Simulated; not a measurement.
Crystal: YCu.

```xyz
2
Lattice="3.4581 0.0000 0.0000 0.0000 3.4581 0.0000 0.0000 0.0000 3.4581" Properties=species:S:1:pos:R:3 pbc="T T T"
Y     0.0000    0.0000    0.0000
Cu    1.7291    1.7291    1.7291
```

The cell comes from a database or a generator and needn't be the stable form of this composition.

- Program: an electronic-structure code
- Task: relaxation of cell and atoms
- Functional: PBEsol
- Potentials or basis: built-in PAW
- Cutoff: 420 eV (not typed: the program's choice for these potentials)
- k mesh: 8 × 8 × 8
- Occupations: fermi-dirac, width 0.05 eV
- Spin: no spin polarisation

At the start: volume 20.68 Å³/atom.

Task: Where does the relaxation end?

Result: It ends after 5 steps and the volume is 20.05 Å³/atom (-3.0 %); space group Pm-3m (No. 221, to 0.05 Å).

The path:
```csv
step,energy change (eV),largest force (eV/Å),volume (Å³)
1,0.0000,0.0000,41.35
2,-0.0059,0.0000,39.35
3,-0.0092,0.0000,40.13
4,-0.0092,0.0000,40.10
5,-0.0090,0.0000,40.10
```

Final structure:
```yaml
crystal:
  lattice:
    - [3.42275, 0.00000, 0.00000]
    - [0.00000, 3.42275, 0.00000]
    - [0.00000, 0.00000, 3.42275]
  atoms:
    - { symbol: Y, position: [0.00000, 0.00000, 0.00000] }
    - { symbol: Cu, position: [0.50000, 0.50000, 0.50000] }
```

Caveat: the plane-wave basis is chosen anew once the cell has moved, so the energies of steps on either side of that aren't comparable; the PAW data sets come from PBE, with cores solved anew for the run's functional, which leaves a small shift of forces and pressure.

Time and hardware: the PBEsol cell relaxation behind this (2 atoms in its input) took 5 s of wall time on 2 threads of Arm Neoverse V1, with a peak memory of 0.33 GiB. Launch command: `dft run input.yaml --threads 2 --pin off --max-ram 5632MiB --backend cpu --events-out ev --progress --plain --runs-dir out`. The host was shared, and the program was a development build.
